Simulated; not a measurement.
Ni vacancy in LaNi2Sn2

Level of theory: PBEsol, no spin polarisation, scalar-relativistic; plane waves to 420 eV (PAW set soft_2), k-mesh 4×4×2 shifted by half a step.

The relaxed host crystal (no gap at this level of theory):

```
La Ni Sn
1.0
    -2.21708    2.21708    5.15265
     2.21708   -2.21708    5.15265
     2.21708    2.21708   -5.15265
La Ni Sn
1 2 2
Direct
  0.00000 0.00000 0.00000
  0.75000 0.25000 0.50000
  0.25000 0.75000 0.50000
  0.36111 0.36111 0.00000
  0.63889 0.63889 0.00000
```

Supercell of 20 atoms, rows of the matrix [[-1,1,0],[-1,-1,-2],[-1,-1,0]] times the cell vectors; Ni vacancy at (0.750, 0.250, 0.500) in fractions of the cell above. Atoms are relaxed at the host's cell. The cell loses 1 of its 8 Ni, so this is a heavily defective crystal.

**Question.** How does the lattice relax around the defect?

**Answer.** Distances from the empty Ni site (Å), by shell of the perfect crystal:

| shell | perfect crystal | relaxed, charge 0 |
| --- | --- | --- |
| 4 Sn | 2.50 | 2.30 |

| charge | gap of the cell on the mesh (eV) |
| --- | --- |
| 0 | 0.00 |

Formation energy of the neutral defect: 0.30 eV, taking atoms from and to the elements' standard states (no corrections for gases), so it belongs to those chemical potentials alone.

Caveats: a metal with Cr, Mn, Fe, Co or Ni was run without spin, and may be magnetic; small supercell, so energies and levels can be off by tenths of an eV; the atoms kept the symmetry of the start, so a distorted state could lie lower.

Wall times, where recorded: PBEsol single point (20 atoms), 1.5 s; PBEsol cell relaxation (2 runs, 5 atoms), 4.2 to 9.3 s each; PBEsol relaxation (19 atoms), 12 s. They ran on 8 threads of Intel Xeon 6975P-C (Granite Rapids). Launch command: `dft run input.yaml --threads 8 --pin off --max-ram 14336MiB --backend cpu --events-out ev --progress --plain --runs-dir out`. Each time covers all that its run computed. The machines were shared, so the times are rough. The program was a development build.
